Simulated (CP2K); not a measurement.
The system is YSb.

```
Sb Y
1.0
     4.37699    0.00000    0.00000
     2.18850    3.79059    0.00000
     2.18850    1.26353    3.57380
Sb Y
1 1
Direct
  0.00000 0.00000 0.00000
  0.50000 0.50000 0.50000
```

Program: CP2K 2026.2. Alike in all runs: task band structure; no spin polarisation; cell as given; k mesh 8 × 8 × 8.

Order these runs on this cell by their pressure, lowest first.
A. level r2SCAN; potentials or basis POTENTIAL_UZH Sb GTH-SCAN-q5, Y GTH-SCAN-q11; TZVP-MOLOPT-SCAN-GTH basis; smearing fermi-dirac 0.05 eV; EPS_DEFAULT 1.0E-10; NGRIDS 4; points a segment of the path (NPOINTS) 8; bands added on the path 4; CUTOFF of the grids 675 Ry
B. level LDA; potentials or basis GTH_POTENTIALS Sb GTH-PADE-q5, Y GTH-PADE-q11; TZVP-MOLOPT-PBE-GTH basis; smearing fermi-dirac 0.0259 eV; EPS_DEFAULT 1.0E-10; NGRIDS 4; points a segment of the path (NPOINTS) 10; bands added on the path 6; CUTOFF of the grids 450 Ry
C. level TASK; potentials or basis POTENTIAL_UZH Sb GTH-SCAN-q5, Y GTH-SCAN-q11; TZVP-MOLOPT-SCAN-GTH basis; smearing fermi-dirac 0.05 eV; EPS_DEFAULT 1.0E-9; NGRIDS 5; points a segment of the path (NPOINTS) 8; bands added on the path 4; CUTOFF of the grids 675 Ry

B (-4.1 GPa), A (0.1 GPa), C (4.7 GPa).

Caveats: the basis of atomic orbitals isn't converged, which shifts pressures, moduli and gaps; the potentials were made for another functional, which shifts forces and pressure (some runs).

Not every run made on this cell is shown here.

Wall times with 2 atoms in the input: LDA band structure, 49 s on one thread of Intel Xeon 6975P-C (Granite Rapids); TASK band structure, 2.8 min on one thread of Arm Neoverse V1; r2SCAN band structure, 3.4 min on one thread of Intel Xeon 6975P-C (Granite Rapids). Launch command: `OMP_NUM_THREADS=1 cp2k.psmp -i ysb_bands.inp -o ysb_bands.out`. Each time covers all that its run computed. The hosts were shared with other jobs, which can slow a run.
